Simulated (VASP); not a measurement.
Bi2S2O:

```
Bi S O
1.0
     3.95410    0.00000    0.00000
     0.00000    3.95410    0.00000
     0.00000    0.00000   14.05058
Bi S O
4 4 2
Cartesian
  0.0000 1.9771 12.1748
  1.9771 0.0000 1.8758
  1.9771 0.0000 8.2771
  0.0000 1.9771 5.7735
  1.9771 0.0000 12.5656
  0.0000 1.9771 1.4850
  0.0000 1.9771 9.6596
  1.9771 0.0000 4.3910
  0.0000 0.0000 7.0253
  1.9771 1.9771 7.0253
```

The cell comes from a database or a generator and needn't be the stable form of this composition.

| Property | Result |
| --- | --- |
| Program | VASP 6.6.1 |
| Task | relaxation of cell and atoms |
| Functional | LDA |
| Potentials or basis | VASP PAW LDA potentials, release 64 (Bi_d, S, O) |
| Cutoff | 600 eV |
| k mesh | 8 × 8 × 2 |
| Occupations | gaussian, width 0.03 eV |
| Spin | no spin polarisation |

At the start: pressure -3.3 GPa; volume 21.97 Å³/atom.

Task: How do energy, volume and symmetry change on relaxing?

Result: Over 22 steps the energy falls by 11.2 meV/atom and the volume is 20.91 Å³/atom (-4.8 %); space group P4/nmm (No. 129, to 0.05 Å).

The path:
```tsv
step	energy change (eV)	largest force (eV/Å)	pressure (GPa)	volume (Å³)
1	0.0000	0.1034	-3.31	219.68
2	-0.0305	0.7943	3.02	205.58
3	-0.0864	0.4111	-0.03	211.68
4	-0.1015	0.1383	-0.04	210.66
5	-0.1033	0.0595	-0.10	210.11
6	-0.1091	0.1017	0.13	209.15
7	-0.1091	0.1125	0.14	209.08
8	-0.1108	0.0540	-0.09	209.46
9	-0.1108	0.0434	-0.16	209.56
10	-0.1111	0.0442	0.08	209.03
11	-0.1112	0.0274	0.05	209.20
12	-0.1112	0.0262	0.01	209.24
13	-0.1112	0.0268	-0.01	209.22
14	-0.1112	0.0272	0.00	209.21
15	-0.1113	0.0238	0.01	209.16
16	-0.1115	0.0119	0.03	209.03
17	-0.1115	0.0160	0.05	209.00
18	-0.1116	0.0166	0.02	209.11
19	-0.1116	0.0178	-0.03	209.21
20	-0.1116	0.0180	-0.04	209.19
21	-0.1116	0.0176	-0.03	209.15
22	-0.1117	0.0077	0.00	209.10
```

Final structure:
```xyz
10
Lattice="3.9077 0.0000 0.0000 0.0000 3.9077 0.0000 0.0000 0.0000 13.6934" Properties=species:S:1:pos:R:3 pbc="T T T"
Bi    0.0000    1.9539   11.8962
Bi    1.9539    0.0000    1.7973
Bi    1.9539    0.0000    8.1008
Bi    0.0000    1.9539    5.5927
S     1.9539    0.0000   12.2524
S     0.0000    1.9539    1.4410
S     0.0000    1.9539    9.3966
S     1.9539    0.0000    4.2968
O     0.0000    0.0000    6.8467
O     1.9539    1.9539    6.8467
```

Cost: the LDA cell relaxation behind this (10 atoms in its input) needed 29 min on 2 MPI ranks of Intel Xeon Platinum 8488C (Sapphire Rapids). The command was `mpirun -np 2 vasp_std > vasp.out`. The host was shared with other jobs.
